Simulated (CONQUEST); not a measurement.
Crystal: HfS2.

```
CELL_PARAMETERS angstrom
3.63966 0.00000 0.00000
0.00000 6.05556 0.00000
0.00000 0.00000 6.30408
ATOMIC_POSITIONS crystal
Hf 0.00000 0.00000 0.00000
Hf 0.50000 0.00000 0.50000
S 0.00000 0.23605 0.66667
S 0.50000 0.23605 0.16667
S 0.00000 0.76395 0.33333
S 0.50000 0.76395 0.83333
```

The cell is a database's computed one.

| Property | Result |
| --- | --- |
| Program | CONQUEST 1.3 |
| Task | single point |
| Functional | PBE |
| Potentials or basis | PseudoDojo NC PBE, DZP, grid cutoff 120 Ha |
| k mesh | 7 × 5 × 4 |
| Occupations | fermi-dirac, width 0.05 eV |
| Spin | no spin polarisation |

On this cell: pressure 1.7 GPa; largest force 0.332 eV/Å; band gap on the k mesh 1.07 eV.

The same run follows on a disturbed copy (atoms moved at random, drawn with an rms of 0.05 Å):

```
Hf S
1.0
     3.63966    0.00000    0.00000
     0.00000    6.05556    0.00000
     0.00000    0.00000    6.30408
Hf S
2 4
Direct
  0.47462 0.00743 0.49960
  0.97462 0.00743 0.99960
  0.48328 0.23809 0.16534
  0.98328 0.23809 0.66534
  0.49768 0.75579 0.82667
  0.99768 0.75579 0.32667
```

Q: What does the disturbed cell give?

A: The energy moves by +10.4 meV/atom; pressure 0.2 GPa; largest force 0.962 eV/Å; band gap on the k mesh 1.01 eV.

Forces in eV/Å, atoms in the order of the input:
```
Hf   0.114 -0.955 -0.026
Hf   0.114 -0.955 -0.026
S    0.058  0.476 -0.075
S    0.058  0.476 -0.075
S   -0.171  0.480  0.102
S   -0.171  0.480  0.102
```

Stress tensor (GPa, compression positive):
```
 0.22  0.70 -0.05
 0.70  0.31 -0.55
-0.05 -0.55  0.15
```

Caveats: the box holds several primitive cells, so bands are folded and the points are those of the box's own zone; spin-orbit coupling is left out, which moves the levels of the heavy elements; an odd mesh through Γ misses points on the zone boundary, where band edges often lie; the basis of atomic orbitals isn't converged, which shifts pressures, moduli and gaps; this functional lacks dispersion, which binds the layers, so the pressure and a relaxed spacing across them are unreliable (some runs).

Of two timed runs behind this (PBE single point), the shorter needed 2 min of wall time and the longer 2.3 min, on one thread of Intel Xeon Platinum 8259CL (Skylake/Cascade Lake). Launch command: `Conquest`. The hosts were shared, so the times are rough.
